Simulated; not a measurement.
The system is PbO (Litharge).

```
Pb O
1.0
     3.99000    0.00000    0.00000
     0.00000    3.99000    0.00000
     0.00000    0.00000    5.01000
Pb O
2 2
Direct
  0.50000 0.00000 0.76000
  0.00000 0.50000 0.24000
  0.50000 0.50000 0.00000
  0.00000 0.00000 0.00000
```

```yaml
Program: an electronic-structure code
Task: relaxation of cell and atoms
Functional: PBEsol
Dispersion: D4
Potentials_or_basis: built-in PAW
Cutoff: "420 eV (not typed: the program's choice for these potentials)"
k_mesh: 7 × 7 × 6
Occupations: fermi-dirac, width 0.05 eV
Spin: no spin polarisation
```

At the start: volume 19.94 Å³/atom.

Task: Where does the relaxation end?

Result: It ends after 9 steps and the volume is 19.08 Å³/atom (-4.3 %); space group P4/nmm (No. 129, to 0.05 Å).

Step by step:
| step | energy change (eV) | largest force (eV/Å) | volume (Å³) |
| --- | --- | --- | --- |
| 1 | 0.0000 | 0.3216 | 79.76 |
| 2 | -0.0142 | 0.3388 | 77.23 |
| 3 | -0.0226 | 0.0302 | 76.41 |
| 4 | -0.0221 | 0.0034 | 76.89 |
| 5 | -0.0224 | 0.0046 | 76.82 |
| 6 | -0.0226 | 0.0012 | 76.74 |
| 7 | -0.0177 | 0.0016 | 76.74 |
| 8 | -0.0189 | 0.0022 | 76.32 |
| 9 | -0.0180 | 0.0023 | 76.32 |

Final structure:
```
Pb O
1.0
     3.97786    0.00000    0.00000
     0.00000    3.97786    0.00000
     0.00000    0.00000    4.82294
Pb O
2 2
Direct
  0.50000 0.00000 0.75516
  0.00000 0.50000 0.24484
  0.50000 0.50000 0.00000
  0.00000 0.00000 0.00000
```

Caveat: the plane-wave basis is chosen anew once the cell has moved, so the energies of steps on either side of that aren't comparable; the pressure holds a Pulay correction of +0.3 GPa for the finite cutoff; the PAW data sets come from PBE, with cores solved anew for the run's functional, which leaves a small shift of forces and pressure.

Time and hardware: the PBEsol+D4 cell relaxation behind this (4 atoms in its input) took 42 s on 2 threads of Intel Xeon at 2.5 GHz (Skylake/Cascade Lake), with a peak memory of 0.41 GiB. Launch command: `dft run input.yaml --threads 2 --pin off --max-ram 5632MiB --backend cpu --events-out ev --progress --plain --runs-dir out`. The host was shared, so the time is rough. The program was a development build.
